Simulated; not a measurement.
## TiNb: the effect of functional

Crystal: TiNb.

```
Nb Ti
1.0
     1.64100   -2.31805    0.00000
     1.64100    2.31805    0.00000
     0.00000    0.00000    4.64595
Nb Ti
1 1
Direct
  0.00000 0.00000 0.00000
  0.50000 0.50000 0.50000
```

The cell comes from a database or a generator and needn't be the stable form of this composition.

Alike in all runs:

```yaml
Program: an electronic-structure code
Task: band structure
Potentials_or_basis: all-electron LAPW, scalar-relativistic
Basis_error_allowed: 0.001 eV/atom
k_mesh: 10 × 10 × 6
Occupations: fermi-dirac, width 0.05 eV
Spin: no spin polarisation
```

Problem. One run gave: pressure -5.8 GPa. Which functional did it use?
A. PBEsol
B. r2SCAN
C. LDA

Solution. A.

```csv
functional,cutoff,pressure (GPa)
PBEsol,227 eV (chosen from the basis error),-5.8
LDA,227 eV (chosen from the basis error),-10.0
r2SCAN,228 eV (chosen from the basis error),-1.4
```

Time and hardware: 3 timed runs behind this (inputs of 2 atoms) took 23 to 33 s of wall time each, on one thread of Intel Xeon Platinum 8488C (Sapphire Rapids). The hosts were shared, and the program was a development build.
